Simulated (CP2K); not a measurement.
Runs of CP2K 2026.2 on HfC. The structure is cubic, space group Fm-3m (No. 225). Conventional cell: a = 4.650 Å, b = 4.650 Å, c = 4.650 Å, α = 90.00°, β = 90.00°, γ = 90.00°. Around Hf (site symmetry m-3m) lie 6 C at 2.32 Å. C (site symmetry m-3m) is surrounded by 6 Hf at 2.32 Å. 

```tsv
task	level	potentials or basis	cell	k mesh	k points reduced by the point group	cutoff of the non-local correlation (Ry)	cutoff radius of the dispersion sum (A)	EXTRAPOLATION	optimiser	gap on the mesh (eV)	pressure (GPa)
single point	PBEsol+rVV10	POTENTIAL_UZH Hf GTH-PBE-q12, C GTH-PBE-q4; TZVP-MOLOPT-PBE-GTH basis	as given	10 × 10 × 10	yes	300	-	-	-	none	-6.9
single point	PBEsol	POTENTIAL_UZH Hf GTH-PBE-q12, C GTH-PBE-q4; TZVP-MOLOPT-PBE-GTH basis	as given	10 × 10 × 10	yes	-	-	-	-	none	-6.5
single point	PBEsol+D3(BJ)+ATM	POTENTIAL_UZH Hf GTH-PBE-q12, C GTH-PBE-q4; TZVP-MOLOPT-PBE-GTH basis	as given	10 × 10 × 10	yes	-	20	-	-	none	(b)
single point	PBEsol+D3	POTENTIAL_UZH Hf GTH-PBE-q12, C GTH-PBE-q4; TZVP-MOLOPT-PBE-GTH basis	as given	10 × 10 × 10	yes	-	20	-	-	none	(a)
relaxation of cell and atoms	PBE	POTENTIAL_UZH Hf GTH-PBE-q12, C GTH-PBE-q4; DZVP-MOLOPT-PBE-GTH basis	relaxed	8 × 8 × 8	-	-	-	USE_PREV_P	BFGS	none	0.0
single point	PBEsol+D4	POTENTIAL_UZH Hf GTH-PBE-q12, C GTH-PBE-q4; TZVP-MOLOPT-PBE-GTH basis	as given	10 × 10 × 10	yes	-	20	-	-	none	-8.4
single point	PBEsol+D3(BJ)	POTENTIAL_UZH Hf GTH-PBE-q12, C GTH-PBE-q4; TZVP-MOLOPT-PBE-GTH basis	as given	10 × 10 × 10	yes	-	20	-	-	none	-11.2
relaxation of cell and atoms	PBE	POTENTIAL_UZH Hf GTH-PBE-q12, C GTH-PBE-q4; DZVP-MOLOPT-PBE-GTH basis	relaxed to 10 GPa	8 × 8 × 8	-	-	-	USE_PREV_P	BFGS	none	10.0
```

Alike in all rows: no spin polarisation; smearing fermi-dirac 0.05 eV.

Question: Fill in the values left out.

Answer: (a) -9.8; (b) -10.7.

Caveats: the basis of atomic orbitals isn't converged, which shifts pressures, moduli and gaps; the potentials were made for another functional, which shifts forces and pressure (some runs); pairwise dispersion overbinds metals, which lowers pressure and volume (some runs); the run breaks the cell's symmetry a little (some runs).

A k mesh can miss the band edges, and the runs leave out spin-orbit coupling on Hf.

A gap of «none» marks a metal or a gap under the smearing width.

Timing: 8 timed runs behind this (inputs of 2 atoms) took 75 s to 3.9 min of wall time each (median 79 s), on one thread of Arm Neoverse V1. For example: PBEsol single point, 75 s; PBEsol+D3 single point, 76 s; PBEsol+D3(BJ) single point, 77 s; PBEsol+D4 single point, 78 s; PBE cell relaxation (2 runs), 3.8 to 3.9 min each. Launch command of the longest: `OMP_NUM_THREADS=1 cp2k.psmp -i hfc_vcrelax.inp -o hfc_vcrelax.out`. This isn't a like-for-like benchmark. The hosts were shared with other jobs.
